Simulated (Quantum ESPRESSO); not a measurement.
HfS2: zone-centre phonons under several settings

```
Hf S
1.0
     3.63966    0.00000    0.00000
    -1.81983    3.15204    0.00000
     0.00000    0.00000    6.05556
Hf S
1 2
Direct
  0.00000 0.00000 0.00000
  0.33333 0.66667 0.23605
  0.66667 0.33333 0.76395
```

The cell is a database's computed one.

All runs used Quantum ESPRESSO 7.5; potentials PseudoDojo 0.4.1 SR PBE standard; k mesh 6 × 6 × 4, shifted; no spin polarisation; cutoff 789 eV; occupations smeared at first, fixed for the response.

```tsv
level	geometry	volume (Å³/atom)	pressure (GPa)	lowest optical mode without the field (cm⁻¹)	highest optical mode without the field (cm⁻¹)	sum of the Born charges (e)
RPBE	given cell, atoms relaxed	23.16	2.7	143	324	-0.21
WC	relaxed cell	22.28	0.0	141	322	-0.29
AM05	given cell, atoms relaxed	23.16	-0.6	140	316	-0.25
BLYP	relaxed cell	27.64	0.2	117	306	-0.18
rev-vdW-DF2	relaxed cell	?	0.0	?	?	?
```

Q: What stands in the row left open?

A: Volume 22.18 Å³/atom; lowest optical mode without the field 136 cm⁻¹; highest optical mode without the field 325 cm⁻¹; sum of the Born charges -0.25 e.

Caveats: the potentials were made for another functional, which shifts forces and pressure; this functional lacks dispersion, which binds the layers, so the pressure and a relaxed spacing across them are unreliable (some runs); the layers were relaxed without a dispersion term, so their spacing and the soft interlayer modes are unreliable (some runs); the volume moved by over 15 % at a fixed basis, so the end points are rough (some runs); this functional lacks dispersion, which binds the layers, so the pressure and a relaxed spacing across them are unreliable, and here the layers came unbound (some runs).

For the row left open. Caveat: the mesh is thin for the dielectric tensor, Born charges and intensities, which usually come out too large; the potentials were made for another functional, which shifts forces and pressure; the Born charges break their sum rule by 0.25 e, a sign of too thin a mesh.

Wall time of the runs: AM05 phonon run, 11 min; RPBE phonon run, 11 min; WC phonon run, 15 min; BLYP phonon run, 16 min; rev-vdW-DF2 phonon run, 17 min. They ran on one thread of Arm Neoverse V2 or Intel Xeon Platinum 8375C (Ice Lake). This isn't a like-for-like benchmark. The hosts were shared with other jobs.
